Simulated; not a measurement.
Method: DFT PBE, scalar-relativistic, plane waves, PAW. Cutoff 420 eV, Γ-centred meshes of about 0.25 Å⁻¹ or finer for metals and 0.3 Å⁻¹ for insulators (2π included), Gaussian smearing. No spin polarisation. Cell and atoms relax within the symmetry of the start, first on a coarse mesh.

One candidate of a structure search for YC₂ was a random cell (P6_3/mmc), with a guessed size:

```cif
data_structure
_symmetry_space_group_name_H-M 'P6_3/mmc'
_symmetry_Int_Tables_number 194
_cell_length_a 4.5307
_cell_length_b 4.5307
_cell_length_c 5.8530
_cell_angle_alpha 90.000
_cell_angle_beta 90.000
_cell_angle_gamma 120.000
_cell_volume 104.05
loop_
_atom_site_label
_atom_site_type_symbol
_atom_site_symmetry_multiplicity
_atom_site_Wyckoff_symbol
_atom_site_fract_x
_atom_site_fract_y
_atom_site_fract_z
_atom_site_occupancy
Y1 Y 2 d 0.33333 0.66667 0.75000 1
C1 C 4 f 0.33333 0.66667 0.07573 1
```

**Question.** What does it relax into?

**Answer.** It goes from P6_3/mmc at 17.3 Å³/atom to P6_3/mmc at 16.7 Å³/atom. Conventional cell: a = 4.330 Å, c = 6.154 Å. Y is surrounded by 2 C at 2.42 Å and 6 C at 2.58 Å; C is surrounded by 1 C at 1.31 Å, 1 Y at 2.42 Å and 3 Y at 2.58 Å.

```yaml
crystal:
  lattice:
    - [4.33045, 0.00000, 0.00000]
    - [-2.16523, 3.75028, 0.00000]
    - [0.00000, 0.00000, 6.15372]
  atoms:
    - { symbol: Y, position: [0.33333, 0.66667, 0.75000] }
    - { symbol: Y, position: [0.66667, 0.33333, 0.25000] }
    - { symbol: C, position: [0.33333, 0.66667, 0.14393] }
    - { symbol: C, position: [0.66667, 0.33333, 0.64393] }
    - { symbol: C, position: [0.66667, 0.33333, 0.85607] }
    - { symbol: C, position: [0.33333, 0.66667, 0.35607] }
```

**Question.** Compare it with the best structure found for YC₂ at this level.

**Answer.** It lies 108 meV/atom above the lowest cell, into which a cell as deposited in COD also relaxes. That cell is of the CaC2 type. Space group I4/mmm (No. 139), tetragonal, a = 3.678 Å, c = 6.192 Å. Around Y lie 2 C at 2.45 Å and 8 C at 2.68 Å; C has 1 C at 1.30 Å, 1 Y at 2.45 Å and 4 Y at 2.68 Å. Counting C atoms around Y (those within 1.25 times the shortest such distance or 1.15 times the sum of covalent radii, 1.27 where that leaves under three; a plus sign parts nearer from farther groups), the guess's end has Y 8 and the lowest cell has Y 2+8. The guess's end and the lowest cell both hold C–C pairs. The lowest cell has 14.0 Å³/atom and no gap on its mesh; the guess's end has none either.

Trial moments fell under 0.15 μB along the way in P6_3/mmc; another start might hold them. The guess's end is held by its symmetry and can be a saddle point. Forms with larger cells weren't tried and may lie lower. Some candidate types were left out of the draw beforehand, so a known form may be missing.

Wall-clock times, where recorded: PBE single point (2 runs, 6 atoms), 11 s each; PBE cell relaxation (5 runs, 3 to 6 atoms), 14 to 41 s each. They ran on one thread of Intel Xeon Platinum 8488C (Sapphire Rapids). Launch command: `dft run input.yaml --threads 1 --pin off --max-ram 2560MiB --backend cpu --events-out ev --progress --plain --runs-dir out`. This isn't a like-for-like benchmark. The hosts were shared, and the program was a development build.
